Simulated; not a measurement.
# How the vibrations of C change with volume

Level of theory: DFT PBE+D3(BJ), scalar-relativistic, plane waves, PAW. Cutoff 420 eV, 18×18×12 k-points (Γ-centred), Fermi-Dirac smearing of 0.15 eV. No spin polarisation. Phonons by linear response, acoustic sum rule imposed.

Equilibrium structure at this level:
```yaml
crystal:
  lattice:
    - [2.46475, 0.00000, 0.00000]
    - [-1.23238, 2.13454, 0.00000]
    - [0.00000, 0.00000, 3.56652]
  atoms:
    - { symbol: C, position: [0.33333, 0.66667, 0.00000] }
    - { symbol: C, position: [0.66667, 0.33333, 0.00000] }
```

In a metal, frequencies depend on the k mesh and the smearing, soft modes most.

Cells at 0.98 and 1.02 times the equilibrium volume were relaxed in shape and atoms as far as symmetry leaves them free; γ = −d ln ν / d ln V, modes matched by rank.

**Question.** Give the optical frequencies at Γ (cm⁻¹) at the three volumes and the mode Grüneisen parameters.

**Answer.**
```json
{"0.98 V": "872", "V": "872", "1.02 V": "872", "γ": "0.00", "degeneracy": "1"}
{"0.98 V": "1566", "V": "1562", "1.02 V": "1559", "γ": "0.10", "degeneracy": "2"}
```

**Question.** What pressures hold the two strained cells, and what bulk modulus follows?

**Answer.** 0.64 GPa at 0.98 V and -0.50 GPa at 1.02 V, so B = −dP/d ln V ≈ 28 GPa.

This form isn't the element's structure at ambient conditions.

Cost: 6 runs of about 0.89 core-minutes in all, on Intel Xeon 6975P-C (Granite Rapids) (shared hosts).